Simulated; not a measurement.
## Calculated gradients around a point defect for Na2S with Sr replacing Na

Defect: Sr replacing Na, cell charge +1, 24 atoms; a supercell of Na2S (space group Pnma) built from a computed structure from the Materials Project (it need not be an observed phase), with the ions relaxed around the defect (PBE).

```xyz
24
Lattice="0.0000 4.2927 8.3111 7.0640 0.0000 8.3111 7.0640 4.2927 0.0000" Properties=species:S:1:pos:R:3 pbc="T T T"
Na    4.4833    5.3064    8.8706
Na   11.5473    5.4253    8.8706
Sr    6.8649    7.5122    9.8428
Na    6.8818    3.2195    9.7016
Na    3.3348    3.2195    2.7628
Na   10.4847    7.5122   11.0825
Na    6.0204    3.2195    4.8214
Na    6.0327    3.2195   13.0701
Na    7.2429    5.3345    6.8604
Na    7.2429    1.1046    6.8604
Na    2.5422    3.2195    7.6774
Na    9.5392    3.2195    7.6871
Na    8.1518    5.4409    3.6138
Na    8.1518    5.2908   11.9249
Na    3.7013    1.0882    5.5401
Na   10.7653    5.3508   13.8512
S     1.7588    1.0605    0.9462
S     8.8228    5.3785    9.2573
S     5.3552    5.4010   11.4836
S    12.4192    5.3307   11.4836
S     1.7505    3.2195    5.1341
S     8.8130    3.2195    5.0378
S     5.2904    3.2195    7.3695
S    12.3384    7.5122   15.7169
```

Atom numbers follow the list; atoms alike are taken as one site, whose name carries the number of the first.

The defect sits at fractional position (0.9812, 0.2031, 0.7688).

All values are calculated (DFT, PBE, plane waves and PAW, scalar-relativistic, 420 eV cutoff, Γ-centred 3×3×3 k-points, Fermi–Dirac smearing 0.01 eV, cell charge +1), not measured.

V_zz is the principal component of the electric field gradient with the largest magnitude, η = (V_xx − V_yy)/V_zz and C_Q = eQV_zz/h.

Moments used: Q(87Sr) = 305.0 mb; Q(33S) = -69.40 mb; Q(23Na) = 104.0 mb.

The last gradient column comes from a run on the pure host: its own cell of 12 atoms at the same lattice, PBE, 4×7×4 k-points, ions relaxed with PBE. Small differences can come from the two k-meshes.

(1) List the sites by distance from the defect with their parameters.

Results:

(1) The run is not spin-polarised.

```
site  atoms alike  distance (Å)  V_zz (10²¹ V/m²)     η  C_Q (MHz)  V_zz (η) in the pure host
  Sr            1          0.00              5.00  0.17       36.9             Na 0.41 (0.02)
 S24            1          2.91             -0.50  0.44      0.842                0.59 (0.87)
 S17            2          2.95             -1.18  0.82       1.98                0.59 (0.87)
 S19            2          3.07             -0.49  0.94      0.826                0.59 (0.87)
Na13            2          3.31              0.72  0.71       1.81               -0.59 (0.37)
 Na1            2          3.39             -0.66  0.38      -1.65               -0.59 (0.37)
 S22            1          4.01              1.15  0.25      -1.94                0.59 (0.87)
 S23            1          5.20             -0.35  0.95      0.582                0.59 (0.87)
Na15            2          5.53              0.45  0.15       1.13                0.41 (0.02)
```

The nearest sites are listed, then the nearest (where missing) and the farthest of each element, and those where the tensor moves most: 9 of 18 sites, with |V_zz| up to 0.77 on the others.

Against the pure host, among the host's own atoms, the gradient tensor moves most on S22 at 4.01 Å, by 1.01 along its most changed direction (V_zz from 0.59 to 1.15); on Na15, the farthest listed (5.53 Å), it moves by 0.11. On S24, S17, S19, Na13 and S23 the largest value lies along another axis than in the host, so the two V_zz can't be compared directly.

The impurity has 5 S at 2.91–3.07 Å.

The defect repeats with the cell of 24 atoms, so it feels its images. S23 and Na15 lie about as near to a second image as to the first, so V_zz and η there (zeros too) aren't those beside a lone defect. The relaxation keeps the site symmetry m of the start, so the impurity can move only within its mirror plane; a start off the site could end lower. A uniform background compensates the cell's charge. Without spin–orbit coupling (the program notes it for Sr) the gradients can shift by some per cent, and by up to a factor of two, as the program warns. Where η is near 1 the sign of V_zz means little.

Cost: of two timed runs behind this (inputs of 12 to 24 atoms), the shorter took 99 s of wall time and the longer 3.4 min, on one thread of Arm Neoverse N1 or Arm Neoverse V2. Launch command: `dft run input.yaml --threads 1 --pin off --max-ram 3072MiB --backend cpu --events-out ev --progress --plain --runs-dir out`. The machines were shared, and the program was a development build.
